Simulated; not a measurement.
## LiPd: convergence with basis error

LiPd:

```xyz
2
Lattice="2.7673 0.0000 0.0000 -1.3837 2.3966 0.0000 0.0000 0.0000 4.1306" Properties=species:S:1:pos:R:3 pbc="T T T"
Pd    0.0000    1.5977    2.0653
Li    0.0000    0.0000    0.0000
```

```yaml
Program: an electronic-structure code
Task: convergence study
Functional: PBE
Potentials_or_basis: all-electron LAPW, scalar-relativistic
Cutoff: 176 eV (chosen from the basis error)
Basis_error_allowed: 0.03 eV/atom
k_mesh: 11 × 11 × 7
Occupations: fermi-dirac, width 0.05 eV
Spin: no spin polarisation
```

These are the settings of the first run; the series varies basis error, with any setting tied to it.

Hardware: 1 thread of Intel(R) Xeon(R) Processor @ 2.50GHz (Skylake/Cascade Lake) (shared host).

| basis error | energy less the tightest run, at zero smearing (meV/atom) | SCF cycles | CPU time (s) | peak memory (GiB) |
| --- | --- | --- | --- | --- |
| 0.03 eV/atom | 2.10 | 10 | 18 | 0.25 |
| 0.01 eV/atom | 0.74 | 10 | 21 | 0.27 |
| 0.003 eV/atom | 0.22 | 10 | 25 | 0.3 |
| 0.001 eV/atom | 0.07 | 10 | 38 | 0.34 |
| 0.0003 eV/atom | 0.02 | 10 | 46 | 0.36 |
| 0.0001 eV/atom | 0.00 | 10 | 58 | 0.41 |

Against the tightest run, the energy stays within 1 meV/atom from 0.01 eV/atom on. The tightest run that finished is the yardstick and may itself not be fully converged.

The runs don't all hold the same shells in valence.
